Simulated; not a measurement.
A crystal relaxed with r2SCAN+rVV10 in a PAW code has space group P-6m2 (No. 187) and a = 3.755 Å, c = 16.068 Å.

| atom | site | x | y | z |
| --- | --- | --- | --- | --- |
| Ga | 2h | 0.3333 | 0.6667 | 0.4243 |
| Ga | 2g | 0.0000 | 0.0000 | 0.0757 |
| Xx | 2i | 0.6667 | 0.3333 | 0.1477 |
| Xx | 2g | 0.0000 | 0.0000 | 0.3523 |

r2SCAN gives a direct gap of 1.46 eV at Γ. The HSE06 gap is direct at Γ: 1.85 eV. Meshes: r2SCAN 12×12×2, HSE06 6×6×2.

Q: Which element is Xx?
A. Te
B. S
C. O
D. Se

A: D. Xx is Se: GaSe (started from an entry of an open crystallographic database). Around Ga lie 1 Ga at 2.43 Å and 3 Se at 2.46 Å; around Se lie 3 Ga at 2.46 Å.

Spin-unpolarised throughout; all numbers are computed.

The runs are scalar-relativistic, without spin-orbit coupling.

The meshes of the hybrids are coarse, so their gaps aren't converged to the digits shown.

Timing: 7 timed runs behind this (inputs of 8 atoms) took 6.5 s to 1.8 min of wall time each (median 24 s), on 8 threads of Intel Xeon Platinum 8488C (Sapphire Rapids). The hosts were shared, and the program was a development build.
